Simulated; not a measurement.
BP: elastic constants from stress and strain

```xyz
2
Lattice="0.0000 2.2690 2.2690 2.2690 0.0000 2.2690 2.2690 2.2690 0.0000" Properties=species:S:1:pos:R:3 pbc="T T T"
B     0.0000    0.0000    0.0000
P     3.4035    3.4035    3.4035
```

Atom numbers follow the list: B1, P2.

The conventional cell has a = 4.538 Å, b = 4.538 Å, c = 4.538 Å, α = 90.00°, β = 90.00°, γ = 90.00°. B (atom 1) has 4 P at 1.97 Å as nearest neighbours. P (atom 2) has 4 B at 1.97 Å as nearest neighbours.

The geometry is COD entry 9008835, unchecked; take it as a test cell.

The calculation used DFT, LDA, all-electron LAPW, scalar-relativistic.

Sampling and basis: a Γ-centred 15×15×15 k mesh, Fermi–Dirac smearing of 0.05 eV, basis error target 1 meV/atom, no spin polarisation.

The unstrained cell is at -5.24 GPa. Large strains and very small stresses are left out. Each strain is applied once, with fractional coordinates held (clamped ions), and σ below is the change of stress, positive in tension. One finite strain gives stress–strain coefficients at this pressure with an error of the order of the strain times third-order constants, a few per cent for each per cent of strain.

(1) Estimate the stiffness probed by this change, and the stress that it gives: equal xy, yz and zx engineering shear strains of -1 %.

(2) Estimate the stiffness probed by this change, and the stress that it gives: equal xy, yz and zx engineering shear strains of +1 %.

Answers

(1) σxy = -2.04 GPa and γxy = 2εxy = -0.0100, so C44 (clamped ions) = σxy/γxy = 204 GPa.

(2) σxy = 1.97 GPa and γxy = 2εxy = 0.0100, so C44 (clamped ions) = σxy/γxy = 197 GPa.

Time and hardware: 3 timed runs behind this (inputs of 2 atoms) took 19 to 42 s of wall time each, on one thread of Arm Neoverse V1 or Arm Neoverse V2. Launch command: `dft run input.yaml --threads 1 --pin off --max-ram 3072MiB --backend cpu --events-out ev --progress --plain --runs-dir out`. The hosts were shared, and the program was a development build.
